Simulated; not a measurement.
Method: DFT PBE, scalar-relativistic, plane waves, PAW. All cells share a 420 eV cutoff and Γ-centred k meshes spaced at most about 0.3 Å⁻¹ (about 0.25 or finer for metals, 2π included). Spin is collinear in cells that carry moments; the others ran without spin or lost their moments.

Temperature and zero-point effects are left out.

Problem. Order these relaxed structures of Na2RuO3 by energy, lowest first, with the energy over the lowest of them.
A.
(no moments)
```
Na Ru O
1.0
     4.33190    0.00000    0.00000
    -2.16595    3.75153    0.00000
     0.00000    0.00000    6.46790
Na Ru O
2 1 3
Direct
  0.33333 0.66667 0.00000
  0.33333 0.66667 0.50000
  0.66667 0.33333 0.50000
  0.66667 0.33333 0.77140
  0.66667 0.33333 0.22860
  0.00000 0.00000 0.50000
```

B.
(parallel moments up to 1.1 μB)
```
Na Ru O
1.0
     2.73474   -4.73587    0.00000
     2.73474    4.73587    0.00000
    -1.86981    0.00000   10.69106
Na Ru O
8 4 12
Cartesian
  2.2673 3.9283 2.6728
  1.3324 -3.9283 8.0183
  1.3674 2.3679 0.0000
  0.4325 -2.3679 5.3455
  2.2883 0.7593 10.6885
  0.3764 0.7593 5.3481
  1.3114 -0.7593 0.0025
  3.2232 -0.7593 5.3430
  2.2673 0.7737 2.6728
  1.3324 -0.7737 8.0183
  2.2673 -2.3823 2.6728
  1.3324 2.3823 8.0183
  0.5399 0.9448 1.5726
  3.9947 0.9448 3.7730
  3.0598 -0.9448 9.1185
  -0.3950 -0.9448 6.9181
  3.2764 2.1735 1.5854
  1.2582 2.1735 3.7602
  0.3233 -2.1735 9.1057
  2.3415 -2.1735 6.9309
  2.9770 -0.8070 1.5926
  1.5575 -0.8070 3.7529
  0.6226 0.8070 9.0984
  2.0421 0.8070 6.9382
```

Solution. B (0 meV/atom), A (827 meV/atom). Forms: B C2/c; A P-6m2. Counting O atoms around Na and Ru (those within 1.25 times the shortest such distance or 1.15 times the sum of covalent radii; a plus sign parts nearer from farther groups; the shortest distance is added where it is long for a bond; a slash parts the counts of unlike sites): B has Na 2+4/6, Ru 6; A has Na 6 from 2.9 Å/3+6, Ru 2. Origin: A, invented; B, reached from a cell as deposited in COD.

Another magnetic order may lie lower. Cells relaxed within their symmetry can be saddle points. Some structure types and database cells were kept out of the candidates from the start, so a known form may be missing.
